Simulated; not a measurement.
**GaSe: ideal shear of a crystal plane**

Theory: DFT PBEsol, scalar-relativistic, plane waves, PAW. Cutoff 420 eV, Γ-centred 8×8×2 k-points, Gaussian smearing of 0.05 eV. No spin polarisation. Energies are free energies at this smearing, counted from the undisturbed cell; pressure is positive in compression.

Reference structure (relaxed at this level):

```xyz
8
Lattice="-3.7456 0.0000 0.0000 -1.8728 -3.2438 0.0000 0.0000 0.0000 16.3841" Properties=species:S:1:pos:R:3 pbc="T T T"
Ga   -1.8728   -1.0813    2.8800
Ga   -3.7456   -2.1625   11.0720
Ga   -1.8728   -1.0813    5.3120
Ga   -3.7456   -2.1625   13.5041
Se   -1.8728   -1.0813    9.8991
Se   -3.7456   -2.1625    1.7071
Se   -1.8728   -1.0813   14.6770
Se   -3.7456   -2.1625    6.4849
```

The cell holds layers and no dispersion correction was added, so their binding is poorly described.

The cut lies on the cell's a–b face, a (0 0 1) plane (indices in the standard cell, whose axes needn't be the Cartesian ones shown) of area 12.15 Å², between layers 3.41 Å apart. Vector c is tilted by f times 1·a + 0·b (length 3.746 Å) with the atoms' Cartesian places fixed: one unrelaxed fault a cell. The traction is dγ/du, the slope of γ against the slip u in Å. Some rows repeat others by symmetry and weren't run.

```
     f  γ (mJ/m²) traction (GPa)
0.0000          0             0.0
0.1000          4             0.2
0.2000         15             0.4
0.3000         30             0.4
0.4000         42             0.3
0.5000         47             0.0
0.6000         42            -0.3
0.7000         30            -0.4
0.8000         15            -0.4
0.9000          4            -0.2
```

Question: Read off the first barrier and the stress needed to climb it, and compare with Frenkel's sinusoid.

Answer: The first sampled maximum lies at f = 0.500, a slip of 1.87 Å, with γ ≈ 47 mJ/m², which stands in for the unstable fault energy γ_us, and the steepest sampled slope before it is 0.4 GPa. A sinusoid γ = γ_us sin²(πu/λ) with its maximum there has λ = 3.75 Å and a largest slope πγ_us/λ = 0.4 GPa (1 mJ/m² per Å = 0.01 GPa). The stand-in is too high: the stress and forces give a traction of 0.8 GPa across the line at this point, so it is no saddle, and slip that bends off the line crosses lower.

Question: Is there a metastable fault on this line?

Answer: Apart from points where γ returns to about zero, no local minimum shows among the samples, so at this sampling the line offers no fault for a dislocation to split on; a fault can still lie off the line.

The cut is rigid; relaxing the faces lowers these energies and usually the stresses.

Cost: 6 runs of about 3 core-minutes in all, on Intel Xeon (Skylake/Cascade Lake) (shared hosts).